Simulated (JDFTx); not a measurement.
# GaP (F-43m) in JDFTx: a series of runs, part 2 of 2

JDFTx 1.7.0 (patched build).

### Step 3. Relaxation of the atoms, PBEsol (relaxed cell strained by -0.01 in Voigt component 4)

GaP.in reads:

```
lattice \
    0.0000000000     5.1398799948     5.1398799948 \
    5.1141805948    -0.0256994000     5.1398799948 \
    5.1141805948     5.1398799948    -0.0256994000
coords-type Lattice
ion Ga     0.0000000000     0.0000000000     0.0000000000 1
ion P      0.7499999900     0.7499999900     0.7499999900 1

ion-species pseudo/Ga.upf
ion-species pseudo/P.upf
elec-cutoff 40 320
elec-ex-corr gga-PBEsol
kpoint-folding 6 6 6
elec-smearing Fermi 0.0018374661
elec-n-bands 15
electronic-SCF nIterations 100 energyDiffThreshold 1e-10
electronic-minimize nIterations 30 energyDiffThreshold 1e-7
forces-output-coords Cartesian
ionic-minimize nIterations 20 energyDiffThreshold 1e-8 knormThreshold 2e-5

dump-name run.$VAR
dump End Ecomponents EigStats BandEigs Kpoints Forces Stress ElecDensity Dtot KEdensity
```

Potentials or basis: PseudoDojo-SR-PBEsol-0.4.1-standard.

On the command line:

```console
> jdftx -c 1 -i GaP.in -o GaP.out
```

The log of the run:

```text
*************** JDFTx 1.7.0 (patched build) ***************

Input parsed successfully to the following command list (including defaults):
[... the input with its defaults ...]

---------- Setting up symmetries ----------

Found 8 point-group symmetries of the bravais lattice
Found 4 space-group symmetries with basis
Applied RMS atom displacement 7.23254e-08 bohrs to make symmetries exact.

---------- Initializing the Grid ----------
R =
[            0      5.13988      5.13988  ]
[      5.11418   -0.0256994      5.13988  ]
[      5.11418      5.13988   -0.0256994  ]
unit cell volume = 271.568
G =
[  -0.611219   0.614291   0.614291  ]
[   0.611219  -0.608178   0.608178  ]
[   0.611219   0.608178  -0.608178  ]
Minimum fftbox size, Smin = [  60  60  60  ]
Chosen fftbox size, S = [  60  60  60  ]

---------- Initializing tighter grid for wavefunction operations ----------
R =
[            0      5.13988      5.13988  ]
[      5.11418   -0.0256994      5.13988  ]
[      5.11418      5.13988   -0.0256994  ]
unit cell volume = 271.568
G =
[  -0.611219   0.614291   0.614291  ]
[   0.611219  -0.608178   0.608178  ]
[   0.611219   0.608178  -0.608178  ]
Minimum fftbox size, Smin = [  44  44  44  ]
Chosen fftbox size, S = [  48  48  48  ]

---------- Exchange Correlation functional ----------
Initalized PBEsol GGA exchange.
Initalized PBEsol GGA correlation.

---------- Setting up pseudopotentials ----------
Width of ionic core gaussian charges (only for fluid interactions / plotting) set to 0

Reading pseudopotential file 'pseudo/Ga.upf':
[... 161 lines left out ...]
# Energy components:
   Eewald =      -48.3333618920371535
       EH =       26.0426264640355924
     Eloc =      -66.4081180837111162
      Enl =      -37.0137278968402157
      Exc =      -22.7652478200141459
 Exc_core =        9.5067581722733774
       KE =       65.1761803242748812
-------------------------------------
     Etot =      -73.7948907320187715
       TS =        0.0000000006480394
-------------------------------------
        F =      -73.7948907326668149

IonicMinimize: Iter:   1  F: -73.794890732666815  |grad|_K:  6.798e-04  alpha:  1.000e+00  linmin: -1.000e+00

#--- Lowdin population analysis ---
# oxidation-state Ga +0.090
# oxidation-state P -0.046

-------- Electronic minimization -----------
Will mix electronic density at each iteration.
	FillingsUpdate:  mu: +0.306714031  nElectrons: 18.000000
	FillingsUpdate:  mu: +0.306789793  nElectrons: 18.000000
SCF: Cycle:  0   F: -73.794896287903896   dF: -1.192e-05   |Residual|: 8.594e-04   |deigs|: 2.054e-04
	FillingsUpdate:  mu: +0.306781844  nElectrons: 18.000000
SCF: Cycle:  1   F: -73.794897211419595   dF: -9.235e-07   |Residual|: 3.932e-04   |deigs|: 7.684e-05
	FillingsUpdate:  mu: +0.306774894  nElectrons: 18.000000
SCF: Cycle:  2   F: -73.794897411658852   dF: -2.002e-07   |Residual|: 1.028e-04   |deigs|: 4.619e-05
	FillingsUpdate:  mu: +0.306773562  nElectrons: 18.000000
SCF: Cycle:  3   F: -73.794897430546413   dF: -1.889e-08   |Residual|: 2.661e-05   |deigs|: 3.403e-05
	FillingsUpdate:  mu: +0.306773176  nElectrons: 18.000000
[... 30 lines left out ...]
# Energy components:
   Eewald =      -48.3339661719169911
       EH =       26.0421173592038109
     Eloc =      -66.4069551723100062
      Enl =      -37.0138095538793621
      Exc =      -22.7652236526061493
 Exc_core =        9.5067581704642450
       KE =       65.1761815815454213
-------------------------------------
     Etot =      -73.7948974394990387
       TS =        0.0000000007143865
-------------------------------------
        F =      -73.7948974402134183

IonicMinimize: Iter:   2  F: -73.794897440213418  |grad|_K:  4.511e-07  alpha:  1.000e+00  linmin: -5.122e-01
IonicMinimize: Converged (|grad|_K<2.000000e-05).

#--- Lowdin population analysis ---
# oxidation-state Ga +0.090
# oxidation-state P -0.046

Dumping 'run.eigStats' ...
	eMin: -0.261183 at state 41 ( [ +0.500000 +0.000000 +0.500000 ] spin 0 )
	HOMO: +0.280956 at state 0 ( [ +0.000000 +0.000000 +0.000000 ] spin 0 )
	mu  : +0.306773
	LUMO: +0.333660 at state 12 ( [ +0.000000 +0.500000 +0.500000 ] spin 0 )
	eMax: +0.738311 at state 45 ( [ +0.500000 +0.166667 -0.166667 ] spin 0 )
	HOMO-LUMO gap: +0.052704
	Optical gap  : +0.063898 at state 0 ( [ +0.000000 +0.000000 +0.000000 ] spin 0 )
Done!
[note: mu as printed may lie anywhere between the filled and the empty levels]
```

What came out:

```
Free energy               : -2008.0615 eV
Energy gained by relaxing : 0.1 meV/atom
Ionic steps               : 3
Pressure after relaxing   : 0.0 GPa
Band gap on the k mesh    : 1.43 eV, indirect (least direct gap 1.74 eV)
```

The path:
```tsv
step	energy change (eV)	largest force (eV/Å)	pressure (GPa)
1	0.0000	0.0764	0.01
2	-0.0001	0.0606	0.00
3	-0.0003	0.0001	0.00
```

Final structure:
```
Ga P
1.0
     0.00000    2.70631    2.70631
     2.71991   -0.01360    2.71991
     2.71991    2.71991   -0.01360
Ga P
1 1
Direct
  0.99930 0.00070 0.00070
  0.75070 0.74930 0.74930
```

### Step 4. Single point, PBE

GaP.in reads:

```
lattice \
    0.0000000000     5.1499761211     5.1499761211 \
    5.1499761211     0.0000000000     5.1499761211 \
    5.1499761211     5.1499761211     0.0000000000
coords-type Lattice
ion Ga     0.0000000000     0.0000000000     0.0000000000 1
ion P      0.7500000000     0.7500000000     0.7500000000 1

ion-species pseudo/Ga.upf
ion-species pseudo/P.upf
elec-cutoff 40 320
elec-ex-corr gga-PBE
kpoint-folding 5 5 5
elec-smearing Fermi 0.0018374661
elec-n-bands 15
electronic-SCF nIterations 100 energyDiffThreshold 1e-09
electronic-minimize nIterations 30 energyDiffThreshold 1e-7
converge-empty-states yes
forces-output-coords Cartesian

dump-name run.$VAR
dump End Ecomponents EigStats BandEigs Kpoints Forces Stress State
```

Potentials or basis: PseudoDojo-SR-PBE-0.5-standard.

On the command line:

```console
> jdftx -c 1 -i GaP.in -o GaP.out
```

Hardware: 1 thread of Intel Xeon Platinum 8175M at 2.50GHz (Skylake/Cascade Lake), shared host.

Results (log left out):

```
Free energy            : -2007.0750 eV
Pressure               : 2.7 GPa
Band gap on the k mesh : 1.60 eV, indirect (least direct gap 1.81 eV)
Loewdin charges        : Ga +0.13; P -0.08 e
```

Levels at points of the mesh, in eV from the valence-band top:
| k point | band 7 | band 8 | band 9 | band 10 | band 11 |
| --- | --- | --- | --- | --- | --- |
| (0.00, 0.00, 0.00) | 0.00 | 0.00 | 0.00 | 1.81 | 3.88 |

Caveat: the k mesh is coarse; an odd mesh through Γ misses points on the zone boundary, where band edges often lie.

### Step 5. Single point, LDA

GaP.in reads:

```
lattice Face-Centered Cubic 10.2999522423
coords-type Lattice
ion Ga     0.0000000000     0.0000000000     0.0000000000 1
ion P      0.7500000000     0.7500000000     0.7500000000 1

ion-species pseudo/Ga.upf
ion-species pseudo/P.upf
elec-cutoff 40 320
elec-ex-corr lda-PW
kpoint-folding 8 8 8
elec-smearing Fermi 0.0018374661
elec-n-bands 15
electronic-SCF nIterations 100 energyDiffThreshold 1e-09
electronic-minimize nIterations 30 energyDiffThreshold 1e-7
converge-empty-states yes
forces-output-coords Cartesian

dump-name run.$VAR
dump End Ecomponents EigStats BandEigs Kpoints Forces Stress ElecDensity Dtot KEdensity
```

Potentials or basis: PseudoDojo-SR-LDA-0.4.1-standard.

On the command line:

```console
> jdftx -c 1 -i GaP.in -o GaP.out
```

Results (log left out):

```
Free energy            : -2013.9489 eV
Pressure               : -2.9 GPa
Band gap on the k mesh : 1.50 eV, indirect (least direct gap 1.60 eV)
```

Levels at points of the mesh, in eV from the valence-band top:
```csv
k point,band 6,band 7,band 8,band 9,band 10,band 11
"(0.00, 0.00, 0.00)",-12.52,0.00,0.00,0.00,1.60,3.80
"(0.00, 0.00, 0.50)",-10.44,-6.71,-1.13,-1.13,1.50,4.64
"(0.00, 0.50, 0.50)",-9.52,-6.85,-2.71,-2.71,1.51,1.69
```

Caveat: the empty levels aren't tightly converged.

### Step 6. Single point, PBE

Changes to GaP.in since step 5:

```diff
@@ -8,3 +8,3 @@
 elec-cutoff 40 320
-elec-ex-corr lda-PW
+elec-ex-corr gga-PBE
 kpoint-folding 8 8 8
@@ -18,2 +18,2 @@
 dump-name run.$VAR
-dump End Ecomponents EigStats BandEigs Kpoints Forces Stress ElecDensity Dtot KEdensity
+dump End Ecomponents EigStats BandEigs Kpoints Forces Stress ElecDensity
```

Potentials or basis: PseudoDojo-SR-PBE-0.5-standard.

On the command line:

```console
> jdftx -c 1 -i GaP.in -o GaP.out
```

Hardware: 1 thread of Intel Xeon 6975P-C (Granite Rapids), shared host.

The run converged. Its results:

* Free energy: -2007.1183 eV
* Pressure: 2.6 GPa
* Band gap on the k mesh: 1.64 eV, indirect (least direct gap 1.82 eV)
* Loewdin charges: Ga +0.12; P -0.07 e

Levels at points of the mesh, in eV from the valence-band top:
```csv
k point,band 6,band 7,band 8,band 9,band 10,band 11
"(0.00, 0.00, 0.00)",-12.49,0.00,0.00,0.00,1.82,3.89
"(0.00, 0.00, 0.50)",-10.43,-6.63,-1.12,-1.12,1.67,4.72
"(0.00, 0.50, 0.50)",-9.53,-6.75,-2.68,-2.68,1.66,1.83
```

Caveat: the empty levels aren't tightly converged.

### Step 7. Summary

| task | level | potentials or basis | cell | k mesh | SCF threshold on the energy | further solve for the empty bands | gap on the mesh (eV) | pressure (GPa) |
| --- | --- | --- | --- | --- | --- | --- | --- | --- |
| relaxation of the atoms | PBEsol | PseudoDojo-SR-PBEsol-0.4.1-standard | atoms relaxed from: relaxed cell strained by 0.01 in Voigt component 4 | 6 × 6 × 6 | 1e-10 Ha | no | 1.43 | 0.0 |
| relaxation of the atoms | PBEsol | PseudoDojo-SR-PBEsol-0.4.1-standard | atoms relaxed from: relaxed cell strained by -0.01 in Voigt component 4 | 6 × 6 × 6 | 1e-10 Ha | no | 1.43 | 0.0 |
| single point | PBE | PseudoDojo-SR-PBE-0.5-standard | as given | 5 × 5 × 5 | 1e-09 Ha | yes | 1.60 | 2.7 |
| single point | LDA | PseudoDojo-SR-LDA-0.4.1-standard | as given | 8 × 8 × 8 | 1e-09 Ha | yes | 1.50 | -2.9 |
| single point | PBE | PseudoDojo-SR-PBE-0.5-standard | as given | 8 × 8 × 8 | 1e-09 Ha | yes | 1.64 | 2.6 |

Alike in all rows: no spin polarisation; cutoff (eV) 1088; smearing fermi-dirac 0.05 eV.

Caveats: the empty levels aren't tightly converged (some runs); an odd mesh through Γ misses points on the zone boundary, where band edges often lie (some runs).

Absolute energies hang on the potentials; compare differences alone.

### Step 8. Against experiment

Step 4. The gap isn't set beside the deposited one, since this odd mesh misses points on the zone boundary.

Step 5. A measured gap of GaP is 2.34 eV (indirect; 10 K; quoted in “Stacking defects in GaP nanowires: Electronic structure and optical properties”, 2018, arxiv:1810.01194); the calculated 1.50 eV misses it by -0.84 eV. Spin-orbit coupling on Ga is left out. The value is that of LDA on a finite k mesh, which can miss the band edges, without temperature or zero-point motion. Semilocal functionals fall short of measured gaps as a rule.

Step 6. A measured gap of GaP is 2.34 eV (indirect; 10 K; quoted in “Stacking defects in GaP nanowires: Electronic structure and optical properties”, 2018, arxiv:1810.01194); the calculated 1.64 eV misses it by -0.70 eV. Spin-orbit coupling on Ga is left out. The value is that of PBE on a finite k mesh, which can miss the band edges, without temperature or zero-point motion. Semilocal functionals fall short of measured gaps as a rule.
